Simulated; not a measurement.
A 2-atom cell of LaAs started from a crystallographic database, relaxed with r2SCAN: 6 runs, each a construction of maximally localised Wannier functions. The symmetry is Fm-3m (No. 225, cubic); a = 6.204 Å in the conventional setting, 29.85 Å³ an atom. Around La lie 6 As at 3.10 Å; around As lie 6 La at 3.10 Å. Calculated for a static, non-magnetic cell.

```yaml
crystal:
  lattice:
    - [0.00000, 3.10203, 3.10203]
    - [3.10203, 0.00000, 3.10203]
    - [3.10203, 3.10203, 0.00000]
  atoms:
    - { symbol: La, position: [0.50000, 0.50000, 0.50000] }
    - { symbol: As, position: [0.00000, 0.00000, 0.00000] }
```

Windows count from the top of the filled bands, or the Fermi level where a functional gives no gap; a dash means that no such window was set (without an outer window there is no disentanglement). Rows marked drawn have settings drawn at random (some not listed).

```tsv
functional	SCF mesh	trial orbitals	functions	mesh	window (eV)	frozen (eV)	settings	Ω total (Å²)	Ω invariant (Å²)	largest spread (Å²)	least projectability	interpolation miss of the model's filled bands (eV, to the nearest computed level)
PBE	6×6×6	As s, As p	4	6×6×6	–	–	chosen	12.93	11.17	3.23	0.76	0.120
PBE	6×6×6	As s, As p	4	4×4×4	–	–	chosen	11.32	9.72	2.83	0.81	0.217
PBE	6×6×6	As p	3	6×6×6	–	–	chosen	12.39	12.01	4.13	0.76	0.120
r2SCAN	6×6×6	As s, As p	4	6×6×6	–	–	chosen	12.31	10.59	3.08	0.79	0.096
r2SCAN	6×6×6	As p	3	6×6×6	–	–	chosen	11.80	11.47	3.93	0.79	0.095
PBE	6×6×6	La d	5	6×6×6	-18.3 to +10.4	–	drawn	12.92	12.84	2.63	0.80	–
```

1 of the rows take their functions from a window without a frozen part or with a poor projection: such a subspace needn't follow the bands named, so its spread can't be set beside the others.

A dash in the last column means that the miss wasn't evaluated.

For As s, As p with PBE the spread goes 11.32 Å² (4×4×4), 12.93 Å² (6×6×6).

The runs are scalar-relativistic, without spin-orbit coupling.

Cost: 6 timed runs behind this (inputs of 2 atoms) took 1.2 to 4.1 s of wall time each (median 2.2 s), on 4 threads of Arm Neoverse V1. Launch command: `dft run input.yaml --threads 4 --pin off --max-ram 3686MiB --backend cpu --events-out ev --progress --plain --runs-dir out`. The hosts were shared, and the program was a development build.
